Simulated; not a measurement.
# Ag (Im-3m): a series of runs, part 2 of 2

The steps go on from the part before.

### 4 Relaxation of cell and atoms, PBEsol, target pressure 20 GPa, at which the enthalpy is minimised

Contents of input.yaml:

```yaml
crystal:
  lattice:
    - [-1.655654, 1.655654, 1.655654]
    - [1.655654, -1.655654, 1.655654]
    - [1.655654, 1.655654, -1.655654]
  atoms:
    - { symbol: Ag, position: [0.0, 0.0, 0.0] }
kpoints:
  mp_grid: { grid: [11, 11, 11] }
scf:
  occupations: { method: fermi_dirac, width: 0.05 }
hamiltonian:
  xc: pbesol
  pseudopotentials: { kind: all_electron, lapw: { basis_error: 0.001 } }
output:
  forces: true
  stress: true
relax:
  f_tol: 0.01
  max_steps: 60
  cell: { p_target: 20 }
```

Potentials or basis: all-electron LAPW, scalar-relativistic.

Command:

```console
> dft run input.yaml --threads 1 --pin off --max-ram 3072MiB --backend cpu --events-out ev --progress --plain --runs-dir out
```

The log of the run:

```text
Warning: RAYON_NUM_THREADS=1 ignored (pool sized by the plan → 1); use --threads N
The last accepted step is kept in <dir> (removed where the run ends without a failure and the disk answers)
LAPW: plane waves up to 8.295 Å⁻¹, error target 1.0e-3 eV per atom; small_component_spin mean_spin; Ag in spheres of 1.391 Å, 19 of its electrons in bands, Dirac shells [] (how accurate: hamiltonian.pseudopotentials.lapw.basis_error, Limitations)
Engine: dft, aarch64-unknown-linux-gnu
Pseudopotentials: kind: all_electron
Pseudopotential: Ag, LAPW, valence charge 19, lapw/all_electron/scalar/gaussian/Ag, Koelling and Harmon's equation, gaussian nucleus
Functional definition: PBEsol
  exchange = pbesol_x
  correlation = pbesol_c
Crystal: 1 atoms, lattice volume = 18.154 Å³
Basis set: ecut = 262.18172984757973 eV, 177 PW (Γ), exchange–correlation at level 2
Bands: 14, of which v1, the nominal top of the filled ones, is band 10 counted from 1 (9 counted from 0)
Symmetry: 48 space group operations
Space group: Im-3m (ITA 229), of the structure as read, at distance tolerance 2.6e-5 Å
k-points: 56 of 1331
Non-local potential: Ag, projectors of the file, none
Initial density: superposition of atomic densities (chi_scale 0.1, normalization cell)
Initial wavefunctions: plane waves of lowest kinetic energy (no species holds an atomic orbital)
Functional: x = pbesol(κ = 0.804, μ = 0.12345679012345678), c = pbesol(β = 0.046)
iter 1 solved again at ethr=4.71e-4 eV; its pass at ethr=1.00e-1 eV (dr2=8.95e-2 eV) is discarded
SCF iter   1: F=—  HF=-144588.212432 eV  |F-HF|=—  |Δ(HF+E_count)|=         —  Δρ=2.61e-2  dr2=9.00e-2  ethr=4.71e-4  ⟨swp⟩=2.9  Hψ=5426  notcnv=0
preconditioner: auto → Kerker (q_TF=auto, 2.749 Å⁻¹)  [metal: Δε(μ)=0.022 eV  Ē_g=15.123 eV  σ=0.050 eV  W_gap=0.11  n_scr=12 (ndim 8)  ℏωp=28.9 eV  f_vac=0.000  D(μ)=0.71/eV (n_scr^D=0)]
iter 2 solved again at ethr=1.93e-5 eV; its pass at ethr=4.71e-4 eV (dr2=3.66e-3 eV) is discarded
SCF iter   2: F=—  HF=-144588.001844 eV  |F-HF|=—  |Δ(HF+E_count)|=   2.11e-1  Δρ=4.30e-3  dr2=3.67e-3  ethr=1.93e-5  ⟨swp⟩=2.0  Hψ=3932  notcnv=0
preconditioner: auto → none  [insulator: Δε(μ)=0.259 eV  Ē_g=15.953 eV  σ=0.050 eV  W_gap=0.61  n_scr=12 (ndim 8)  ℏωp=28.9 eV  f_vac=0.000  D(μ)=0.44/eV (n_scr^D=0)  ε∞_Penn≈4.3]
SCF iter   3: F=—  HF=-144587.950696 eV  |F-HF|=—  |Δ(HF+E_count)|=   5.11e-2  Δρ=5.52e-3  dr2=4.85e-3  ethr=1.93e-5  ⟨swp⟩=3.0  Hψ=2480  notcnv=0
[... 45 lines left out ...]
preconditioner: auto → none  [metal: Δε(μ)=0.062 eV  Ē_g=17.831 eV  σ=0.050 eV  W_gap=0.29  n_scr=0 (ndim 8)  ℏωp=32.0 eV  f_vac=0.000  D(μ)=0.63/eV (n_scr^D=0)]
SCF iter   2: F=-144587.876739 eV  HF=-144587.876739 eV  |F-HF|=5.30e-9  |Δ(HF+E_count)|=   1.50e-8  Δρ=5.45e-6  dr2=3.13e-9  ethr=6.19e-11  ⟨swp⟩=2.0  Hψ=2069  notcnv=0
SCF 5 converged in 2 iterations: F = -144587.876739 eV  dr2 = 3.13e-9
relax step   5: F+E_penalty+E_count = -144587.87673868 eV  Δ(F+E_penalty+E_count) = +1.986e-3 eV  max|allowed force component| = 0.000e0 eV/Å  Δτ_max = 0.0000 Å  P = +19.998 GPa  Ω = 14.843 Å³  (2 SCF iters, accepted)
iter 1 solved again at ethr=1.67e-11 eV; its pass at ethr=1.00e-1 eV (dr2=3.18e-9 eV) is discarded
SCF iter   1: F=—  HF=-144587.876739 eV  |F-HF|=—  |Δ(HF+E_count)|=         —  Δρ=5.45e-6  dr2=3.13e-9  ethr=1.67e-11  ⟨swp⟩=5.1  Hψ=4927  notcnv=0  reapply=11
SCF iter   2: F=-144587.876739 eV  HF=-144587.876739 eV  |F-HF|=6.98e-10  |Δ(HF+E_count)|=   1.54e-8  Δρ=1.94e-6  dr2=4.06e-10  ethr=1.65e-11  ⟨swp⟩=2.0  Hψ=2069  notcnv=0
SCF 6 converged in 2 iterations: F = -144587.876739 eV  dr2 = 4.06e-10
relax step   6: F+E_penalty+E_count = -144587.87673864 eV  Δ(F+E_penalty+E_count) = +4.441e-8 eV  max|allowed force component| = 0.000e0 eV/Å  Δτ_max = 0.0000 Å  P = +19.998 GPa  Ω = 14.843 Å³  stress off target by 1.95e-3 GPa  SCF on the basis re-selected at this cell (its energy is not comparable with the rows above)  (2 SCF iters)
basis re-selected at this cell: Δ(F+E_penalty+E_count) = +4.441e-8 eV, ΔP = -0.000 GPa vs the last step (what re-selecting the basis moved, after the strain that the cell walked since its last selection, with what the two solves' SCF thresholds leave and, on support functions, any second-order correction that the steps lacked; it is no measure of the basis error at this ecutwfc). This SCF's stress stands 1.95e-3 GPa from its target on what of the cell is left free (relax.cell.stress_tol is 5.00e-2 GPa) and its largest allowed force component is 0.00e0 eV/Å (relax.f_tol is 1.00e-2 eV/Å): within both
SCF converged after 2 iterations
Free energy (F): -144587.876739 eV
Harris-Foulkes:  -144587.876739 eV  (|F-HF|=6.98e-10)
Internal energy: -144587.872200 eV  (E = F + TS)
E sigma→0 (E₀):  -144587.874469 eV
Entropy (-TS):   -0.004538 eV (-4.538 meV/atom)
Fermi energy:    22.210704 eV
--- Per-component energies (eV) ---
  E_band       = -149.176831
  E_kinetic    = 151169.876268
  E_xc         = -3998.539684
  E_electrostatic = -291759.208785  (all electrons and nuclei)
  E_smearing   = -0.004538  (= −TS)
  E_closure    = 0.000000  (closes the sum)
  E_atoms      = -144584.709470  (free atoms, spherical and without spin; not in F)
  Σ components = -144587.876739   (vs F -144587.876739, Δ=0.00e0)
  Basis errors (estimates in eV, not in F): energy 3.3e-4 per atom: plane waves 3.1e-4 (1.6e-4 summed), levels above the bands 1.0e-130, relativity 1.4e-8, radial functions 1.1e-5, core shells 8.1e-6; eigenvalues (radial functions only) 3.5e-5; not estimated: angular momenta, meshes, grids; target (lapw.basis_error) 1.0e-3; muffin-tin radii Ag 1.301 Å
--- Forces (eV/Å), atoms counted from 1 ---
  atom   1  Ag    -0.00000000    -0.00000000    -0.00000000
  max |Σ_I F_I| component: 5.59e-31 eV/Å
--- Stress (GPa, compression-positive) ---
       19.998054       0.000000       0.000000
        0.000000      19.998054      -0.000000
        0.000000      -0.000000      19.998054
  P = ⅓ Tr σ = 19.9981 GPa (199.981 kbar)
--- Relaxed structure (5 steps of the walk, 5 accepted, 1 SCFs on fresh bases) ---
  F+E_penalty+E_count = -144587.87673864 eV   max|allowed force component| = 0.000e0 eV/Å   (the final SCF, on the basis selected at the relaxed cell)
  cell:  # Å, volume = 14.8426 Å³
    - [-1.5481626944521207, 1.5481626944521207, 1.5481626944521207]
    - [1.5481626944521207, -1.5481626944521207, 1.5481626944521207]
    - [1.5481626944521207, 1.5481626944521207, -1.5481626944521207]
  atoms:
    - { symbol: Ag, position: [0.0, 0.0, 0.0] }
```

Run time: 24 s. Hardware: 1 thread of Arm Neoverse N1, shared host; peak memory 0.26 GiB.

What came out:

* Free energy: -144587.8767 eV
* Relaxed volume: 14.84 Å³/atom
* Relaxed cell: a = 2.681 Å, b = 2.681 Å, c = 2.681 Å, α = 109.47°, β = 109.47°, γ = 109.47°
* Space group after relaxing (to 0.05 Å): Im-3m (No. 229)
* Energy change on relaxing (the enthalpy is what falls): +72.1 meV/atom
* Ionic steps: 6
* Pressure after relaxing: 20.0 GPa

The path:
```tsv
step	energy change (eV)	largest force (eV/Å)	volume (Å³)
1	0.0000	0.0000	18.15
2	-0.0002	0.0000	15.63
3	0.1241	0.0000	14.48
4	0.0701	0.0000	14.86
5	0.0721	0.0000	14.84
6	0.0721	0.0000	14.84
```

Final structure:
```
CELL_PARAMETERS angstrom
-1.54816 1.54816 1.54816
1.54816 -1.54816 1.54816
1.54816 1.54816 -1.54816
ATOMIC_POSITIONS crystal
Ag 0.00000 0.00000 0.00000
```

Caveat: the volume moved by over 15 %.

### 5 Relaxation of cell and atoms, PBEsol, target pressure 30 GPa, at which the enthalpy is minimised

Changes to input.yaml since step 4:

```diff
@@ -20,2 +20,2 @@
   max_steps: 60
-  cell: { p_target: 20 }
+  cell: { p_target: 30 }
```

Potentials or basis: all-electron LAPW, scalar-relativistic.

Command:

```console
> dft run input.yaml --threads 1 --pin off --max-ram 3072MiB --backend cpu --events-out ev --progress --plain --runs-dir out
```

The log of the run:

```text
Warning: RAYON_NUM_THREADS=1 ignored (pool sized by the plan → 1); use --threads N
[... 1 set-up line as earlier in the session ...]
LAPW: plane waves up to 8.295 Å⁻¹, error target 1.0e-3 eV per atom; small_component_spin mean_spin; Ag in spheres of 1.391 Å, 19 of its electrons in bands, Dirac shells [] (how accurate: hamiltonian.pseudopotentials.lapw.basis_error, Limitations)
[... 6 set-up lines as earlier in the session ...]
Crystal: 1 atoms, lattice volume = 18.154 Å³
Basis set: ecut = 262.18172984757973 eV, 177 PW (Γ), exchange–correlation at level 2
Bands: 14, of which v1, the nominal top of the filled ones, is band 10 counted from 1 (9 counted from 0)
[... 2 set-up lines as earlier in the session ...]
k-points: 56 of 1331
[... 4 set-up lines as earlier in the session ...]
iter 1 solved again at ethr=4.71e-4 eV; its pass at ethr=1.00e-1 eV (dr2=8.95e-2 eV) is discarded
SCF iter   1: F=—  HF=-144588.212432 eV  |F-HF|=—  |Δ(HF+E_count)|=         —  Δρ=2.61e-2  dr2=9.00e-2  ethr=4.71e-4  ⟨swp⟩=2.9  Hψ=5426  notcnv=0
preconditioner: auto → Kerker (q_TF=auto, 2.749 Å⁻¹)  [metal: Δε(μ)=0.022 eV  Ē_g=15.123 eV  σ=0.050 eV  W_gap=0.11  n_scr=12 (ndim 8)  ℏωp=28.9 eV  f_vac=0.000  D(μ)=0.71/eV (n_scr^D=0)]
iter 2 solved again at ethr=1.93e-5 eV; its pass at ethr=4.71e-4 eV (dr2=3.66e-3 eV) is discarded
SCF iter   2: F=—  HF=-144588.001844 eV  |F-HF|=—  |Δ(HF+E_count)|=   2.11e-1  Δρ=4.30e-3  dr2=3.67e-3  ethr=1.93e-5  ⟨swp⟩=2.0  Hψ=3932  notcnv=0
preconditioner: auto → none  [insulator: Δε(μ)=0.259 eV  Ē_g=15.953 eV  σ=0.050 eV  W_gap=0.61  n_scr=12 (ndim 8)  ℏωp=28.9 eV  f_vac=0.000  D(μ)=0.44/eV (n_scr^D=0)  ε∞_Penn≈4.3]
SCF iter   3: F=—  HF=-144587.950696 eV  |F-HF|=—  |Δ(HF+E_count)|=   5.11e-2  Δρ=5.52e-3  dr2=4.85e-3  ethr=1.93e-5  ⟨swp⟩=3.0  Hψ=2480  notcnv=0
[... 47 lines left out ...]
preconditioner: auto → none  [metal: Δε(μ)=0.086 eV  Ē_g=18.294 eV  σ=0.050 eV  W_gap=0.36  n_scr=0 (ndim 8)  ℏωp=32.6 eV  f_vac=0.000  D(μ)=0.53/eV (n_scr^D=0)]
SCF iter   2: F=-144587.784115 eV  HF=-144587.784115 eV  |F-HF|=1.58e-8  |Δ(HF+E_count)|=   4.11e-8  Δρ=9.51e-6  dr2=8.46e-9  ethr=5.33e-11  ⟨swp⟩=2.1  Hψ=2058  notcnv=0
SCF 5 converged in 2 iterations: F = -144587.784115 eV  dr2 = 8.46e-9
relax step   5: F+E_penalty+E_count = -144587.78411500 eV  Δ(F+E_penalty+E_count) = +6.569e-3 eV  max|allowed force component| = 0.000e0 eV/Å  Δτ_max = 0.0000 Å  P = +29.997 GPa  Ω = 14.244 Å³  (2 SCF iters, accepted)
iter 1 solved again at ethr=4.94e-11 eV; its pass at ethr=1.00e-1 eV (dr2=9.39e-9 eV) is discarded
SCF iter   1: F=—  HF=-144587.784115 eV  |F-HF|=—  |Δ(HF+E_count)|=         —  Δρ=9.51e-6  dr2=8.46e-9  ethr=4.94e-11  ⟨swp⟩=4.9  Hψ=5212  notcnv=0  reapply=18
iter 2 solved again at ethr=2.73e-12 eV; its pass at ethr=4.45e-11 eV (dr2=5.18e-10 eV) is discarded
SCF iter   2: F=-144587.784115 eV  HF=-144587.784115 eV  |F-HF|=2.59e-9  |Δ(HF+E_count)|=   2.11e-8  Δρ=2.34e-6  dr2=5.19e-10  ethr=2.73e-12  ⟨swp⟩=2.0  Hψ=3598  notcnv=0
SCF 6 converged in 2 iterations: F = -144587.784115 eV  dr2 = 5.19e-10
relax step   6: F+E_penalty+E_count = -144587.78411486 eV  Δ(F+E_penalty+E_count) = +1.487e-7 eV  max|allowed force component| = 0.000e0 eV/Å  Δτ_max = 0.0000 Å  P = +29.997 GPa  Ω = 14.244 Å³  stress off target by 2.91e-3 GPa  SCF on the basis re-selected at this cell (its energy is not comparable with the rows above)  (2 SCF iters)
basis re-selected at this cell: Δ(F+E_penalty+E_count) = +1.487e-7 eV, ΔP = +0.000 GPa vs the last step (what re-selecting the basis moved, after the strain that the cell walked since its last selection, with what the two solves' SCF thresholds leave and, on support functions, any second-order correction that the steps lacked; it is no measure of the basis error at this ecutwfc). This SCF's stress stands 2.91e-3 GPa from its target on what of the cell is left free (relax.cell.stress_tol is 5.00e-2 GPa) and its largest allowed force component is 0.00e0 eV/Å (relax.f_tol is 1.00e-2 eV/Å): within both
SCF converged after 2 iterations
Free energy (F): -144587.784115 eV
Harris-Foulkes:  -144587.784115 eV  (|F-HF|=2.59e-9)
Internal energy: -144587.780191 eV  (E = F + TS)
E sigma→0 (E₀):  -144587.782153 eV
Entropy (-TS):   -0.003924 eV (-3.924 meV/atom)
Fermi energy:    23.404578 eV
--- Per-component energies (eV) ---
  E_band       = -129.677009
  E_kinetic    = 151172.250011
  E_xc         = -3999.008819
  E_electrostatic = -291761.021383  (all electrons and nuclei)
  E_smearing   = -0.003924  (= −TS)
  E_closure    = 0.000000  (closes the sum)
  E_atoms      = -144584.709470  (free atoms, spherical and without spin; not in F)
  Σ components = -144587.784115   (vs F -144587.784115, Δ=0.00e0)
  Basis errors (estimates in eV, not in F): energy 3.4e-4 per atom: plane waves 3.2e-4 (1.7e-4 summed), levels above the bands 2.4e-134, relativity 1.1e-8, radial functions 1.2e-5, core shells 1.1e-5; eigenvalues (radial functions only) 3.5e-5; not estimated: angular momenta, meshes, grids; target (lapw.basis_error) 1.0e-3; muffin-tin radii Ag 1.283 Å
--- Forces (eV/Å), atoms counted from 1 ---
  atom   1  Ag    -0.00000000    -0.00000000    -0.00000000
  max |Σ_I F_I| component: 4.68e-31 eV/Å
--- Stress (GPa, compression-positive) ---
       29.997094       0.000000      -0.000000
        0.000000      29.997094       0.000000
       -0.000000       0.000000      29.997094
  P = ⅓ Tr σ = 29.9971 GPa (299.971 kbar)
--- Relaxed structure (5 steps of the walk, 5 accepted, 1 SCFs on fresh bases) ---
  F+E_penalty+E_count = -144587.78411486 eV   max|allowed force component| = 0.000e0 eV/Å   (the final SCF, on the basis selected at the relaxed cell)
  cell:  # Å, volume = 14.2441 Å³
    - [-1.5270681466597913, 1.5270681466597913, 1.5270681466597913]
    - [1.5270681466597913, -1.5270681466597913, 1.5270681466597913]
    - [1.5270681466597913, 1.5270681466597913, -1.5270681466597913]
  atoms:
    - { symbol: Ag, position: [0.0, 0.0, 0.0] }
```

Run time: 25 s. Hardware: 1 thread of Arm Neoverse N1, shared host; peak memory 0.26 GiB.

Results:

```
Free energy                                            : -144587.7841 eV
Relaxed volume                                         : 14.24 Å³/atom
Relaxed cell                                           : a = 2.645 Å, b = 2.645 Å, c = 2.645 Å, α = 109.47°, β = 109.47°, γ = 109.47°
Space group after relaxing (to 0.05 Å)                 : Im-3m (No. 229)
Energy change on relaxing (the enthalpy is what falls) : +164.7 meV/atom
Ionic steps                                            : 6
Pressure after relaxing                                : 30.0 GPa
```

The path:
```csv
step,energy change (eV),largest force (eV/Å),volume (Å³)
1,0.0000,0.0000,18.15
2,-0.0002,0.0000,15.63
3,0.3448,0.0000,13.48
4,0.1581,0.0000,14.28
5,0.1647,0.0000,14.24
6,0.1647,0.0000,14.24
```

Final structure:
```
CELL_PARAMETERS angstrom
-1.52707 1.52707 1.52707
1.52707 -1.52707 1.52707
1.52707 1.52707 -1.52707
ATOMIC_POSITIONS crystal
Ag 0.00000 0.00000 0.00000
```

Caveat: the volume moved by over 15 %.

### 6 Overview

```tsv
cell	pressure (GPa)
relaxed to 5 GPa	5.0
relaxed to 10 GPa	10.0
relaxed to 20 GPa	20.0
relaxed to 30 GPa	30.0
```

Alike in all rows: task relaxation of cell and atoms; level PBEsol; potentials or basis all-electron LAPW, scalar-relativistic; no spin polarisation; k mesh 11 × 11 × 11; smearing fermi-dirac 0.05 eV; basis error allowed 0.001 eV/atom.

Caveats: the volume moved by over 15 % (some runs).

Compare energies only between runs with the same functional and basis.
